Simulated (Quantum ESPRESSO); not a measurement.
Input of a Quantum ESPRESSO 7.5 run:

pw.in

```
&CONTROL
  calculation = 'scf'
  prefix = 'pwscf'
  outdir = './tmp'
  pseudo_dir = './pseudo'
  tprnfor = .true.
  tstress = .true.
  disk_io = 'low'
/
&SYSTEM
  ibrav = 0
  nat = 3
  ntyp = 2
  ecutwfc = 58
  nbnd = 38
  occupations = 'smearing'
  smearing = 'fd'
  degauss = 0.00367493
  noncolin = .true.
  lspinorb = .true.
/
&ELECTRONS
  conv_thr = 6d-10
  electron_maxstep = 120
  mixing_beta = 0.5
/
ATOMIC_SPECIES
Hf   178.4900 Hf.upf
S     32.0600 S.upf
CELL_PARAMETERS angstrom
   3.6396641800    0.0000000000    0.0000000000
  -1.8198320900    3.1520416411    0.0000000000
   0.0000000000    0.0000000000    6.0555624700
ATOMIC_POSITIONS crystal
Hf     0.0000000000    0.0000000000    0.0000000000
S      0.3333333333    0.6666666667    0.2360479500
S      0.6666666667    0.3333333333    0.7639520500
K_POINTS automatic
6 6 4 0 0 0
```

The input nscf.in:

```
&CONTROL
  calculation = 'nscf'
  prefix = 'pwscf'
  outdir = './tmp'
  pseudo_dir = './pseudo'
  disk_io = 'low'
/
&SYSTEM
  ibrav = 0
  nat = 3
  ntyp = 2
  ecutwfc = 58
  nbnd = 28
  occupations = 'smearing'
  smearing = 'fd'
  degauss = 0.00367493
  noncolin = .true.
  lspinorb = .true.
  nosym = .true.
  noinv = .true.
/
&ELECTRONS
  conv_thr = 1d-09
  electron_maxstep = 120
  mixing_beta = 0.5
  diago_full_acc = .true.
/
ATOMIC_SPECIES
Hf   178.4900 Hf.upf
S     32.0600 S.upf
CELL_PARAMETERS angstrom
   3.6396641800    0.0000000000    0.0000000000
  -1.8198320900    3.1520416411    0.0000000000
   0.0000000000    0.0000000000    6.0555624700
ATOMIC_POSITIONS crystal
Hf     0.0000000000    0.0000000000    0.0000000000
S      0.3333333333    0.6666666667    0.2360479500
S      0.6666666667    0.3333333333    0.7639520500
K_POINTS crystal
75
  0.00000000   0.00000000   0.00000000 1.33333333e-02
  0.00000000   0.00000000   0.33333333 1.33333333e-02
  0.00000000   0.00000000   0.66666667 1.33333333e-02
  0.00000000   0.20000000   0.00000000 1.33333333e-02
  0.00000000   0.20000000   0.33333333 1.33333333e-02
  0.00000000   0.20000000   0.66666667 1.33333333e-02
  0.00000000   0.40000000   0.00000000 1.33333333e-02
  0.00000000   0.40000000   0.33333333 1.33333333e-02
  0.00000000   0.40000000   0.66666667 1.33333333e-02
  0.00000000   0.60000000   0.00000000 1.33333333e-02
  0.00000000   0.60000000   0.33333333 1.33333333e-02
  0.00000000   0.60000000   0.66666667 1.33333333e-02
  0.00000000   0.80000000   0.00000000 1.33333333e-02
  0.00000000   0.80000000   0.33333333 1.33333333e-02
  0.00000000   0.80000000   0.66666667 1.33333333e-02
  0.20000000   0.00000000   0.00000000 1.33333333e-02
  0.20000000   0.00000000   0.33333333 1.33333333e-02
  0.20000000   0.00000000   0.66666667 1.33333333e-02
  0.20000000   0.20000000   0.00000000 1.33333333e-02
  0.20000000   0.20000000   0.33333333 1.33333333e-02
  0.20000000   0.20000000   0.66666667 1.33333333e-02
  0.20000000   0.40000000   0.00000000 1.33333333e-02
  0.20000000   0.40000000   0.33333333 1.33333333e-02
  0.20000000   0.40000000   0.66666667 1.33333333e-02
  0.20000000   0.60000000   0.00000000 1.33333333e-02
  0.20000000   0.60000000   0.33333333 1.33333333e-02
  0.20000000   0.60000000   0.66666667 1.33333333e-02
  0.20000000   0.80000000   0.00000000 1.33333333e-02
  0.20000000   0.80000000   0.33333333 1.33333333e-02
  0.20000000   0.80000000   0.66666667 1.33333333e-02
  0.40000000   0.00000000   0.00000000 1.33333333e-02
  0.40000000   0.00000000   0.33333333 1.33333333e-02
  0.40000000   0.00000000   0.66666667 1.33333333e-02
  0.40000000   0.20000000   0.00000000 1.33333333e-02
  0.40000000   0.20000000   0.33333333 1.33333333e-02
  0.40000000   0.20000000   0.66666667 1.33333333e-02
  0.40000000   0.40000000   0.00000000 1.33333333e-02
  0.40000000   0.40000000   0.33333333 1.33333333e-02
  0.40000000   0.40000000   0.66666667 1.33333333e-02
  0.40000000   0.60000000   0.00000000 1.33333333e-02
  0.40000000   0.60000000   0.33333333 1.33333333e-02
  0.40000000   0.60000000   0.66666667 1.33333333e-02
  0.40000000   0.80000000   0.00000000 1.33333333e-02
  0.40000000   0.80000000   0.33333333 1.33333333e-02
  0.40000000   0.80000000   0.66666667 1.33333333e-02
  0.60000000   0.00000000   0.00000000 1.33333333e-02
  0.60000000   0.00000000   0.33333333 1.33333333e-02
  0.60000000   0.00000000   0.66666667 1.33333333e-02
  0.60000000   0.20000000   0.00000000 1.33333333e-02
  0.60000000   0.20000000   0.33333333 1.33333333e-02
  0.60000000   0.20000000   0.66666667 1.33333333e-02
  0.60000000   0.40000000   0.00000000 1.33333333e-02
  0.60000000   0.40000000   0.33333333 1.33333333e-02
  0.60000000   0.40000000   0.66666667 1.33333333e-02
  0.60000000   0.60000000   0.00000000 1.33333333e-02
  0.60000000   0.60000000   0.33333333 1.33333333e-02
  0.60000000   0.60000000   0.66666667 1.33333333e-02
  0.60000000   0.80000000   0.00000000 1.33333333e-02
  0.60000000   0.80000000   0.33333333 1.33333333e-02
  0.60000000   0.80000000   0.66666667 1.33333333e-02
  0.80000000   0.00000000   0.00000000 1.33333333e-02
  0.80000000   0.00000000   0.33333333 1.33333333e-02
  0.80000000   0.00000000   0.66666667 1.33333333e-02
  0.80000000   0.20000000   0.00000000 1.33333333e-02
  0.80000000   0.20000000   0.33333333 1.33333333e-02
  0.80000000   0.20000000   0.66666667 1.33333333e-02
  0.80000000   0.40000000   0.00000000 1.33333333e-02
  0.80000000   0.40000000   0.33333333 1.33333333e-02
  0.80000000   0.40000000   0.66666667 1.33333333e-02
  0.80000000   0.60000000   0.00000000 1.33333333e-02
  0.80000000   0.60000000   0.33333333 1.33333333e-02
  0.80000000   0.60000000   0.66666667 1.33333333e-02
  0.80000000   0.80000000   0.00000000 1.33333333e-02
  0.80000000   0.80000000   0.33333333 1.33333333e-02
  0.80000000   0.80000000   0.66666667 1.33333333e-02
```

File pw2wan.in:

```
&INPUTPP
  prefix = 'pwscf'
  outdir = './tmp'
  seedname = 'w'
  write_mmn = .true.
  write_amn = .true.
  scdm_proj = .true.
  scdm_entanglement = 'isolated'
/
```

bands.in

```
&CONTROL
  calculation = 'bands'
  prefix = 'pwscf'
  outdir = './tmp'
  pseudo_dir = './pseudo'
  disk_io = 'low'
/
&SYSTEM
  ibrav = 0
  nat = 3
  ntyp = 2
  ecutwfc = 58
  nbnd = 28
  occupations = 'smearing'
  smearing = 'fd'
  degauss = 0.00367493
  noncolin = .true.
  lspinorb = .true.
/
&ELECTRONS
  conv_thr = 1d-08
  electron_maxstep = 120
  mixing_beta = 0.5
  diago_full_acc = .true.
/
ATOMIC_SPECIES
Hf   178.4900 Hf.upf
S     32.0600 S.upf
CELL_PARAMETERS angstrom
   3.6396641800    0.0000000000    0.0000000000
  -1.8198320900    3.1520416411    0.0000000000
   0.0000000000    0.0000000000    6.0555624700
ATOMIC_POSITIONS crystal
Hf     0.0000000000    0.0000000000    0.0000000000
S      0.3333333333    0.6666666667    0.2360479500
S      0.6666666667    0.3333333333    0.7639520500
K_POINTS crystal
87
  0.00000000   0.00000000   0.00000000 1
  0.04166700   0.00000000   0.00000000 1
  0.08333300   0.00000000   0.00000000 1
  0.12500000   0.00000000   0.00000000 1
  0.16666700   0.00000000   0.00000000 1
  0.20833300   0.00000000   0.00000000 1
  0.25000000   0.00000000   0.00000000 1
  0.29166700   0.00000000   0.00000000 1
  0.33333300   0.00000000   0.00000000 1
  0.37500000   0.00000000   0.00000000 1
  0.41666700   0.00000000   0.00000000 1
  0.45833300   0.00000000   0.00000000 1
  0.50000000   0.00000000   0.00000000 1
  0.47619000   0.04761900   0.00000000 1
  0.45238100   0.09523800   0.00000000 1
  0.42857100   0.14285700   0.00000000 1
  0.40476200   0.19047600   0.00000000 1
  0.38095200   0.23809500   0.00000000 1
  0.35714300   0.28571400   0.00000000 1
  0.33333300   0.33333300   0.00000000 1
  0.30952400   0.30952400   0.00000000 1
  0.28571400   0.28571400   0.00000000 1
  0.26190500   0.26190500   0.00000000 1
  0.23809500   0.23809500   0.00000000 1
  0.21428600   0.21428600   0.00000000 1
  0.19047600   0.19047600   0.00000000 1
  0.16666700   0.16666700   0.00000000 1
  0.14285700   0.14285700   0.00000000 1
  0.11904800   0.11904800   0.00000000 1
  0.09523800   0.09523800   0.00000000 1
  0.07142900   0.07142900   0.00000000 1
  0.04761900   0.04761900   0.00000000 1
  0.02381000   0.02381000   0.00000000 1
  0.00000000   0.00000000   0.00000000 1
  0.00000000   0.00000000   0.08333300 1
  0.00000000   0.00000000   0.16666700 1
  0.00000000   0.00000000   0.25000000 1
  0.00000000   0.00000000   0.33333300 1
  0.00000000   0.00000000   0.41666700 1
  0.00000000   0.00000000   0.50000000 1
  0.04166700   0.00000000   0.50000000 1
  0.08333300   0.00000000   0.50000000 1
  0.12500000   0.00000000   0.50000000 1
  0.16666700   0.00000000   0.50000000 1
  0.20833300   0.00000000   0.50000000 1
  0.25000000   0.00000000   0.50000000 1
  0.29166700   0.00000000   0.50000000 1
  0.33333300   0.00000000   0.50000000 1
  0.37500000   0.00000000   0.50000000 1
  0.41666700   0.00000000   0.50000000 1
  0.45833300   0.00000000   0.50000000 1
  0.50000000   0.00000000   0.50000000 1
  0.47619000   0.04761900   0.50000000 1
  0.45238100   0.09523800   0.50000000 1
  0.42857100   0.14285700   0.50000000 1
  0.40476200   0.19047600   0.50000000 1
  0.38095200   0.23809500   0.50000000 1
  0.35714300   0.28571400   0.50000000 1
  0.33333300   0.33333300   0.50000000 1
  0.30952400   0.30952400   0.50000000 1
  0.28571400   0.28571400   0.50000000 1
  0.26190500   0.26190500   0.50000000 1
  0.23809500   0.23809500   0.50000000 1
  0.21428600   0.21428600   0.50000000 1
  0.19047600   0.19047600   0.50000000 1
  0.16666700   0.16666700   0.50000000 1
  0.14285700   0.14285700   0.50000000 1
  0.11904800   0.11904800   0.50000000 1
  0.09523800   0.09523800   0.50000000 1
  0.07142900   0.07142900   0.50000000 1
  0.04761900   0.04761900   0.50000000 1
  0.02381000   0.02381000   0.50000000 1
  0.00000000   0.00000000   0.50000000 1
  0.50000000   0.00000000   0.50000000 1
  0.50000000   0.00000000   0.41666700 1
  0.50000000   0.00000000   0.33333300 1
  0.50000000   0.00000000   0.25000000 1
  0.50000000   0.00000000   0.16666700 1
  0.50000000   0.00000000   0.08333300 1
  0.50000000   0.00000000   0.00000000 1
  0.33333300   0.33333300   0.00000000 1
  0.33333300   0.33333300   0.08333300 1
  0.33333300   0.33333300   0.16666700 1
  0.33333300   0.33333300   0.25000000 1
  0.33333300   0.33333300   0.33333300 1
  0.33333300   0.33333300   0.41666700 1
  0.33333300   0.33333300   0.50000000 1
```

w.win

```
num_wann = 16
num_bands = 16
auto_projections = true
num_iter = 400
conv_tol = 1.0d-9
conv_window = 4
num_print_cycles = 40
fermi_energy = 7.3375
bands_plot = true
write_hr = true
mp_grid = 5 5 3
spinors = true
exclude_bands = 1-8,25-28
begin unit_cell_cart
ang
  3.6396641800   0.0000000000   0.0000000000
 -1.8198320900   3.1520416411   0.0000000000
  0.0000000000   0.0000000000   6.0555624700
end unit_cell_cart
begin atoms_frac
Hf   0.0000000000   0.0000000000   0.0000000000
S    0.3333333333   0.6666666667   0.2360479500
S    0.6666666667   0.3333333333   0.7639520500
end atoms_frac
begin kpoint_path
G   0.0000000000   0.0000000000   0.0000000000  M   0.5000000000   0.0000000000   0.0000000000
M   0.5000000000   0.0000000000   0.0000000000  K   0.3333333333   0.3333333333   0.0000000000
K   0.3333333333   0.3333333333   0.0000000000  G   0.0000000000   0.0000000000   0.0000000000
G   0.0000000000   0.0000000000   0.0000000000  A   0.0000000000   0.0000000000   0.5000000000
A   0.0000000000   0.0000000000   0.5000000000  L   0.5000000000   0.0000000000   0.5000000000
L   0.5000000000   0.0000000000   0.5000000000  H   0.3333333333   0.3333333333   0.5000000000
H   0.3333333333   0.3333333333   0.5000000000  A   0.0000000000   0.0000000000   0.5000000000
L   0.5000000000   0.0000000000   0.5000000000  M   0.5000000000   0.0000000000   0.0000000000
K   0.3333333333   0.3333333333   0.0000000000  H   0.3333333333   0.3333333333   0.5000000000
end kpoint_path
bands_num_points = 12
begin kpoints
  0.00000000   0.00000000   0.00000000
  0.00000000   0.00000000   0.33333333
  0.00000000   0.00000000   0.66666667
  0.00000000   0.20000000   0.00000000
  0.00000000   0.20000000   0.33333333
  0.00000000   0.20000000   0.66666667
  0.00000000   0.40000000   0.00000000
  0.00000000   0.40000000   0.33333333
  0.00000000   0.40000000   0.66666667
  0.00000000   0.60000000   0.00000000
  0.00000000   0.60000000   0.33333333
  0.00000000   0.60000000   0.66666667
  0.00000000   0.80000000   0.00000000
  0.00000000   0.80000000   0.33333333
  0.00000000   0.80000000   0.66666667
  0.20000000   0.00000000   0.00000000
  0.20000000   0.00000000   0.33333333
  0.20000000   0.00000000   0.66666667
  0.20000000   0.20000000   0.00000000
  0.20000000   0.20000000   0.33333333
  0.20000000   0.20000000   0.66666667
  0.20000000   0.40000000   0.00000000
  0.20000000   0.40000000   0.33333333
  0.20000000   0.40000000   0.66666667
  0.20000000   0.60000000   0.00000000
  0.20000000   0.60000000   0.33333333
  0.20000000   0.60000000   0.66666667
  0.20000000   0.80000000   0.00000000
  0.20000000   0.80000000   0.33333333
  0.20000000   0.80000000   0.66666667
  0.40000000   0.00000000   0.00000000
  0.40000000   0.00000000   0.33333333
  0.40000000   0.00000000   0.66666667
  0.40000000   0.20000000   0.00000000
  0.40000000   0.20000000   0.33333333
  0.40000000   0.20000000   0.66666667
  0.40000000   0.40000000   0.00000000
  0.40000000   0.40000000   0.33333333
  0.40000000   0.40000000   0.66666667
  0.40000000   0.60000000   0.00000000
  0.40000000   0.60000000   0.33333333
  0.40000000   0.60000000   0.66666667
  0.40000000   0.80000000   0.00000000
  0.40000000   0.80000000   0.33333333
  0.40000000   0.80000000   0.66666667
  0.60000000   0.00000000   0.00000000
  0.60000000   0.00000000   0.33333333
  0.60000000   0.00000000   0.66666667
  0.60000000   0.20000000   0.00000000
  0.60000000   0.20000000   0.33333333
  0.60000000   0.20000000   0.66666667
  0.60000000   0.40000000   0.00000000
  0.60000000   0.40000000   0.33333333
  0.60000000   0.40000000   0.66666667
  0.60000000   0.60000000   0.00000000
  0.60000000   0.60000000   0.33333333
  0.60000000   0.60000000   0.66666667
  0.60000000   0.80000000   0.00000000
  0.60000000   0.80000000   0.33333333
  0.60000000   0.80000000   0.66666667
  0.80000000   0.00000000   0.00000000
  0.80000000   0.00000000   0.33333333
  0.80000000   0.00000000   0.66666667
  0.80000000   0.20000000   0.00000000
  0.80000000   0.20000000   0.33333333
  0.80000000   0.20000000   0.66666667
  0.80000000   0.40000000   0.00000000
  0.80000000   0.40000000   0.33333333
  0.80000000   0.40000000   0.66666667
  0.80000000   0.60000000   0.00000000
  0.80000000   0.60000000   0.33333333
  0.80000000   0.60000000   0.66666667
  0.80000000   0.80000000   0.00000000
  0.80000000   0.80000000   0.33333333
  0.80000000   0.80000000   0.66666667
end kpoints
```

Potentials or basis: PseudoDojo 0.4 FR PBE standard.

Command:

```console
$ OMP_NUM_THREADS=1 pw.x -in pw.in > pw.out
$ OMP_NUM_THREADS=1 pw.x -in nscf.in > nscf.out
$ wannier90.x -pp w
$ OMP_NUM_THREADS=1 pw2wannier90.x -in pw2wan.in > pw2wan.out
$ wannier90.x w
$ OMP_NUM_THREADS=1 pw.x -in bands.in > bands.out
```

Predict the total Wannier spread.

26.03 Å² over 16 functions.

What does it give for the RMS miss of the Wannier bands?

0.026 eV.

Predict the pressure.

1.8 GPa.

Predict the band gap along the path.

1.17 eV, indirect (least direct gap 1.98 eV).

What does it give for the largest force?

0.188 eV/Å.

Levels at the corners of the path, in eV from the valence-band top:
| point | band 21 | band 22 | band 23 | band 24 | band 25 | band 26 | band 27 | band 28 |
| --- | --- | --- | --- | --- | --- | --- | --- | --- |
| Γ | -0.04 | -0.04 | 0.00 | 0.00 | 1.98 | 1.98 | 2.02 | 2.02 |
| M | -1.79 | -1.79 | -1.24 | -1.24 | 1.32 | 1.32 | 3.93 | 3.93 |
| K | -2.04 | -2.04 | -1.63 | -1.63 | 2.61 | 2.61 | 3.61 | 3.61 |
| Γ | -0.04 | -0.04 | 0.00 | 0.00 | 1.98 | 1.98 | 2.02 | 2.02 |
| A | -0.23 | -0.23 | -0.09 | -0.09 | 1.97 | 1.97 | 1.99 | 1.99 |
| L | -1.16 | -1.16 | -0.87 | -0.87 | 1.17 | 1.17 | 3.94 | 3.94 |
| H | -1.79 | -1.79 | -1.78 | -1.78 | 2.76 | 2.76 | 3.34 | 3.34 |
| A | -0.23 | -0.23 | -0.09 | -0.09 | 1.97 | 1.97 | 1.99 | 1.99 |
| L | -1.16 | -1.16 | -0.87 | -0.87 | 1.17 | 1.17 | 3.94 | 3.94 |
| M | -1.79 | -1.79 | -1.24 | -1.24 | 1.32 | 1.32 | 3.93 | 3.93 |
| K | -2.04 | -2.04 | -1.63 | -1.63 | 2.61 | 2.61 | 3.61 | 3.61 |
| H | -1.79 | -1.79 | -1.78 | -1.78 | 2.76 | 2.76 | 3.34 | 3.34 |

Caveat: the Wannier minimisation didn't converge; this functional lacks dispersion, which binds the layers, so the pressure and a relaxed spacing across them are unreliable.

**Experimental background.**

“Stress-Tuned Optical Transitions in Layered 1T-MX2 (M= Hf, Zr, Sn; X= S, Se) Crystals”, 2022, arxiv:2210.12074 quotes, for a bulk crystal of HfS2: band gap 1.96 eV (indirect).

A measured gap of HfS2 is 1.96 eV (indirect; quoted in “Stress-Tuned Optical Transitions in Layered 1T-MX2 (M= Hf, Zr, Sn; X= S, Se) Crystals”, 2022, arxiv:2210.12074); the calculated 1.17 eV misses it by -0.79 eV. The value is that of PBE, without temperature or zero-point motion. Semilocal functionals fall short of measured gaps as a rule. The cell is a database's relaxed one, not the measured one, which moves gaps too.

Cost: the Quantum ESPRESSO run behind this (3 atoms in its input) took 15 min (wall time) on one thread of Arm Neoverse V1. The host was shared with other jobs, which can slow a run.
